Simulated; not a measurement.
# How much do the gradients of BeH₂O₂ depend on the method?

Cell: a COD entry, its atoms then relaxed with PBE in this cell.

Space group P2_12_12_1 (No. 19); a = 4.5336, b = 4.6255, c = 7.0384 Å.

| site | Wyckoff | site symmetry | x | y | z |
| --- | --- | --- | --- | --- | --- |
| Be | 4a | 1 | 0.0426 | 0.6927 | 0.6260 |
| H5 | 4a | 1 | 0.2764 | 0.0904 | 0.5790 |
| H9 | 4a | 1 | 0.3532 | 0.4114 | 0.7852 |
| O13 | 4a | 1 | 0.1715 | 0.1139 | 0.0563 |
| O17 | 4a | 1 | 0.1562 | 0.3945 | 0.7260 |

One atom of each set is listed.

First run. Method: Kohn–Sham DFT, PBE, plane waves and PAW, scalar-relativistic, 420 eV cutoff, Γ-centred 5×5×3 k-points, Fermi–Dirac smearing 0.02 eV.

| site | V_zz (10²¹ V/m²) | η |
| --- | --- | --- |
| Be | 0.064 | 0.78 |
| H5 | 3.38 | 0.05 |
| H9 | 3.32 | 0.05 |
| O13 | 9.97 | 0.53 |
| O17 | 9.86 | 0.50 |

Second run. The same atoms and settings, except that the functional is r2SCAN and the cutoff is 500 eV.

(1) Given the first result, estimate the second.

Answers

(1) 

```tsv
site	V_zz	η	change of V_zz
Be	0.060	0.79	0.00
H5	3.29	0.06	-0.09
H9	3.24	0.05	-0.08
O13	10.41	0.49	+0.44
O17	10.33	0.46	+0.47
```

The largest change of V_zz is on O17, from 9.86 to 10.33. In per cent, |V_zz| changes by -3 on H, +4 to +5 on O (all sites that start above 0.5).

For the second run: The largest force is 0.4 eV/Å, so the atoms aren't at the calculated equilibrium and relaxing them would move these values.

Run times: of two timed runs behind this (inputs of 20 atoms), the shorter needed 40 s of wall time and the longer 80 s, on one thread of Arm Neoverse V1. Launch command: `dft run input.yaml --threads 1 --pin off --max-ram 2560MiB --backend cpu --events-out ev --progress --plain --runs-dir out`. The hosts were shared with other jobs. The program was a development build.
